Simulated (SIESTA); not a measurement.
Input of a SIESTA 5.4.2 run:

The input TiS2.fdf:

```
SystemName                      TiS2
SystemLabel                     TiS2
NumberOfSpecies                 2
NumberOfAtoms                   3
%block ChemicalSpeciesLabel
  1  22 Ti
  2  16 S
%endblock ChemicalSpeciesLabel

LatticeConstant                 1.0 Ang
%block LatticeVectors
     3.4120000000     0.0000000000     0.0000000000
    -1.7060000000     2.9548786777     0.0000000000
     0.0000000000     0.0000000000     5.6950000000
%endblock LatticeVectors
AtomicCoordinatesFormat         Ang
%block AtomicCoordinatesAndAtomicSpecies
     0.0000000000     0.0000000000     0.0000000000  1
     1.7060000002     0.9849595591     4.2712500000  2
    -0.0000000002     1.9699191186     1.4237500000  2
%endblock AtomicCoordinatesAndAtomicSpecies

%block kgrid.MonkhorstPack
    9   0   0  0.0
    0   9   0  0.0
    0   0   5  0.0
%endblock kgrid.MonkhorstPack
XC.Functional                   GGA
XC.Authors                      PBE
PAO.BasisSize                   DZDP
PAO.EnergyShift                 0.003 Ry
Mesh.Cutoff                     800 Ry
OccupationFunction              FD
ElectronicTemperature           0.05 eV
MaxSCFIterations                120
SCF.MustConverge                false
SCF.Mixer.Method                Pulay
SCF.Mixer.Weight                0.25
SCF.Mixer.History               8
SCF.DM.Tolerance                5.0e-05
SCF.H.Tolerance                 1.0e-03 eV
WriteForces                     true
Charge.Mulliken                 end
Charge.Hirshfeld                end
Charge.Voronoi                  end
SaveRho                         true
SaveElectrostaticPotential      true
%block PAO.PolarizationScheme
  Ti non-perturbative
  S non-perturbative
%endblock PAO.PolarizationScheme
%block PAO.Basis
  Ti 5
  n=3 0 2
    3.144 0.000
  n=4 0 2
    8.756 0.000
  n=3 1 2
    3.568 0.000
  n=4 1 2
    8.756 0.000
  n=3 2 2
    6.267 0.000
%endblock PAO.Basis
```

Potentials or basis: PseudoDojo 0.4 standard (PBE files), DZDP (energy shift 0.003 Ry; two zetas on semicore shells).

Run with:

```bash
$ siesta TiS2.fdf > TiS2.out 2>&1
```

Problem. What does it give for the largest force?

Solution. 0.081 eV/Å.

Problem. What does it give for the pressure?

Solution. 1.0 GPa.

Forces on the atoms (eV/Å):
```
Ti   0.000  0.000  0.000
S    0.000  0.000 -0.081
S    0.000  0.000  0.081
```

Caveat: the basis of atomic orbitals isn't converged, which shifts pressures, moduli and gaps.

The PBE single point behind this (3 atoms in its input) took 67 s of wall time on one thread of Intel Xeon 6975P-C (Granite Rapids). The host was shared with other jobs.
